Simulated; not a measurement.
Input, command and steps of a relaxation.

```yaml
crystal:
  lattice:
    - [2.184133776, -3.7830306706, 0.0]
    - [-4.368267552, 0.0, 0.0]
    - [0.0, 0.0, -5.4512594788]
  atoms:
    - { symbol: Ti, position: [0.0, 1.0, 0.5] }
    - { symbol: Ti, position: [0.0, 1.0, 0.0] }
    - { symbol: Ru, position: [0.3333333333, 0.6666666667, 0.25] }
    - { symbol: Ru, position: [0.3333333333, 0.6666666667, 0.75] }
    - { symbol: Ru, position: [0.6666666667, 0.3333333333, 0.25] }
    - { symbol: Ti, position: [0.6666666667, 0.3333333333, 0.75] }
basis:
  ecutwfc: 420
kpoints:
  mp_grid: { grid: [12, 12, 8] }
hamiltonian:
  xc: pbesol
scf:
  occupations: { method: gaussian, width: 0.1 }
output:
  forces: true
  stress: true
  eigenvalues: true
relax:
  adjacent_minimum: "off"
  f_tol: 0.015
  max_steps: 60
  cell: { stress_tol: 0.15 }
```

```bash
dft run input.yaml --threads 1 --pin off --max-ram 2560MiB --backend cpu --events-out ev --progress --plain --runs-dir out
```

Computed with DFT PBEsol, scalar-relativistic, plane waves, PAW.

Of 5 frames 4 are shown, positions in Å and forces in eV/Å; the SCF threshold varies from step to step. Steps run on the plane waves of an earlier cell, with a Pulay correction in the pressure. The basis is chosen afresh for the last frame, the zero of the energies, and at times for earlier ones too; energy and pressure can step there, also at an unchanged geometry. Where two frames share a geometry here, they differ by under 2 meV/atom and 0.3 GPa.

```xyz
6
Lattice="2.1841 -3.7830 0.0000 -4.3683 0.0000 0.0000 0.0000 0.0000 -5.4513" Properties=species:S:1:pos:R:3:forces:R:3 pbc="T T T" step=1 free_energy_over_end_meV_per_atom=5.34 pressure_GPa=-3.88
Ti   -4.3683    0.0000   -2.7256    0.0000    0.0000    0.4355
Ti   -4.3683    0.0000    0.0000    0.0000    0.0000   -0.4355
Ru   -2.1841   -1.2610   -1.3628    0.0000    0.0000    0.0000
Ru   -2.1841   -1.2610   -4.0884    0.0000    0.0000    0.0000
Ru    0.0000   -2.5220   -1.3628    0.0000    0.0000    0.0000
Ti    0.0000   -2.5220   -4.0884    0.0000    0.0000    0.0000
6
Lattice="2.1583 -3.7382 0.0000 -4.3165 0.0000 0.0000 0.0000 0.0000 -5.3715" Properties=species:S:1:pos:R:3:forces:R:3 pbc="T T T" step=2 free_energy_over_end_meV_per_atom=4.18 pressure_GPa=4.11
Ti   -4.3165    0.0000   -2.6463    0.0000    0.0000   -0.3144
Ti   -4.3165    0.0000   -0.0394    0.0000    0.0000    0.3144
Ru   -2.1583   -1.2461   -1.3429    0.0000    0.0000    0.0000
Ru   -2.1583   -1.2461   -4.0286    0.0000    0.0000    0.0000
Ru    0.0000   -2.4922   -1.3429    0.0000    0.0000    0.0000
Ti    0.0000   -2.4922   -4.0286    0.0000    0.0000    0.0000
6
Lattice="2.1716 -3.7613 0.0000 -4.3432 0.0000 0.0000 0.0000 0.0000 -5.4124" Properties=species:S:1:pos:R:3:forces:R:3 pbc="T T T" step=3 free_energy_over_end_meV_per_atom=-0.04 pressure_GPa=-0.19
Ti   -4.3432    0.0000   -2.6822    0.0000    0.0000   -0.0021
Ti   -4.3432    0.0000   -0.0240    0.0000    0.0000    0.0021
Ru   -2.1716   -1.2538   -1.3531    0.0000    0.0000    0.0000
Ru   -2.1716   -1.2538   -4.0593    0.0000    0.0000    0.0000
Ru    0.0000   -2.5075   -1.3531    0.0000    0.0000    0.0000
Ti    0.0000   -2.5075   -4.0593    0.0000    0.0000    0.0000
6
Lattice="2.1711 -3.7604 0.0000 -4.3421 0.0000 0.0000 0.0000 0.0000 -5.4099" Properties=species:S:1:pos:R:3:forces:R:3 pbc="T T T" step=5 free_energy_over_end_meV_per_atom=0.00 pressure_GPa=0.01
Ti   -4.3421    0.0000   -2.6812    0.0000    0.0000    0.0021
Ti   -4.3421    0.0000   -0.0237    0.0000    0.0000   -0.0021
Ru   -2.1711   -1.2535   -1.3525    0.0000    0.0000    0.0000
Ru   -2.1711   -1.2535   -4.0574    0.0000    0.0000    0.0000
Ru    0.0000   -2.5069   -1.3525    0.0000    0.0000    0.0000
Ti    0.0000   -2.5069   -4.0574    0.0000    0.0000    0.0000
```

It took 5.7 min on 1 thread of Intel(R) Xeon(R) Processor @ 2.50GHz (Skylake/Cascade Lake) (shared host), peak memory 0.61 GiB.